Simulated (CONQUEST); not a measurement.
LaNb2CuBrO7, 12 atoms in the cell. Symmetry: P4/mmm, No. 123, tetragonal system. The conventional cell has a = 3.947 Å, b = 3.947 Å, c = 11.815 Å, α = 90.00°, β = 90.00°, γ = 90.00°. Around La (site symmetry 4/mmm) lie 12 O at 2.69 to 2.79 Å. Nb (site symmetry 4mm) is surrounded by 5 O at 1.80 to 2.02 Å. Br (site symmetry 4/mmm) is surrounded by 4 Cu at 2.79 Å. Cu (site symmetry 4/mmm) is surrounded by 2 O at 1.84 Å. O (site symmetry 4/mmm) is surrounded by 2 Nb at 2.26 Å. O (site symmetry 4mm) is surrounded by 1 Nb at 1.80 Å and 1 Cu at 1.84 Å. O (site symmetry 2mm) has 2 Nb at 2.02 Å as nearest neighbours. Measurements of this composition are mostly on another form, of space group No. 65.

| Item | Value |
| --- | --- |
| Program | CONQUEST 1.3 |
| Task | single point |
| Functional | PBE |
| Potentials or basis | PseudoDojo NC PBE, DZP, grid cutoff 150 Ha |
| k mesh | 7 × 7 × 3 |
| Occupations | fermi-dirac, width 0.05 eV |
| Spin | no spin polarisation |
| Solver | diagonalisation |
| SCF tolerance | 1e-06 |

Potentials or basis: PseudoDojo NC PBE, DZP, grid cutoff 150 Ha.

The run is started by

```bash
$ OMP_NUM_THREADS=1 Conquest
```

Hardware: 1 thread of Intel(R) Xeon(R) Platinum 8488C (Sapphire Rapids), with other jobs on the host.

Task: Estimate the wall time of this run.

Result: Run time: 7.9 min on 1 thread of Intel(R) Xeon(R) Platinum 8488C (Sapphire Rapids), on a shared host, peak memory 2.5 GiB. Counts: scf iterations 22, k points 74, basis 180.
